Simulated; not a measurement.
# SCF convergence of TiSi against the mixing preconditioner

Method: DFT PBE, scalar-relativistic, plane waves, PAW.

```
Ti Si
1.0
     1.81618   -2.11762    0.00000
     1.81618    2.11762    0.00000
     0.00000    0.00000    3.80393
Ti Si
1 1
Direct
  0.50000 0.50000 0.00000
  0.00000 0.00000 0.50000
```

| Quantity | Value |
| --- | --- |
| plane-wave cutoff | 420 eV |
| Γ-centred k-mesh | 16×16×12 |
| occupation rule | Gaussian smearing, 0.1 eV |
| spin treatment | unpolarised |

Each run starts from superposed atomic densities and uses the program's default quasi-Newton mixer with a history of 8, at most 120 iterations and the default threshold on the density residual; only the mixing preconditioner differs.

| mixing preconditioner | iterations | converged | density residual (eV) at iterations 1, 3, 5 |
| --- | --- | --- | --- |
| none | 7 | yes | 0.5 0.12 7e-05 |
| ldos | 7 | yes | 0.5 0.0085 2.3e-06 |
| local-kerker | 7 | yes | 0.5 0.017 6.6e-06 |
| resta | 7 | yes | 0.5 0.026 1.2e-05 |

Time and hardware: 4 timed runs behind this (PBE single point; inputs of 2 atoms) took 2.6 to 3.1 s of wall time each, on 2 threads (processor not recorded). The program was a development build.
